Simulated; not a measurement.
The system is TiAs.

```
As Ti
1.0
     3.68019    0.00000    0.00000
    -1.84009    3.18714    0.00000
     0.00000    0.00000    6.02367
As Ti
2 2
Direct
  0.33333 0.66667 0.25000
  0.66667 0.33333 0.75000
  0.00000 0.00000 0.00000
  0.00000 0.00000 0.50000
```

The cell is a database's computed one.

- Program: an electronic-structure code
- Task: relaxation of cell and atoms
- Functional: PBEsol
- Dispersion: D4
- Potentials or basis: built-in PAW
- Cutoff: 420 eV (not typed: the program's choice for these potentials)
- k mesh: 8 × 8 × 5
- Occupations: fermi-dirac, width 0.05 eV
- Spin: no spin polarisation

At the start: volume 17.66 Å³/atom.

Problem. How do energy, volume and symmetry change on relaxing?

Solution. It ends after 5 steps and the volume is 16.81 Å³/atom (-4.8 %); space group P6_3/mmc (No. 194, to 0.05 Å).

The path:
```
step  energy change (eV)  largest force (eV/Å)  volume (Å³)
   1              0.0000                0.0000        70.65
   2             -0.0613                0.0000        66.41
   3             -0.0696                0.0000        67.32
   4             -0.0696                0.0000        67.25
   5             -0.0692                0.0000        67.25
```

Final structure:
```
As Ti
1.0
     3.56599    0.00000    0.00000
    -1.78300    3.08824    0.00000
     0.00000    0.00000    6.10688
As Ti
2 2
Direct
  0.33333 0.66667 0.25000
  0.66667 0.33333 0.75000
  0.00000 0.00000 0.00000
  0.00000 0.00000 0.50000
```

Caveat: the plane-wave basis is chosen anew once the cell has moved, so the energies of steps on either side of that aren't comparable; pairwise dispersion overbinds metals, which lowers pressure and volume; the PAW data sets come from PBE, with cores solved anew for the run's functional, which leaves a small shift of forces and pressure.

A run of the PBEsol+D4 cell relaxation behind this (4 atoms in its input) took 14 s on one thread of Intel Xeon at 2.3 GHz, with a peak memory of 0.41 GiB. Command: `dft run input.yaml --threads 1 --pin off --max-ram 3584MiB --backend cpu --events-out ev --progress --plain --runs-dir out`. The host was shared, so the time is rough. The program was a development build.
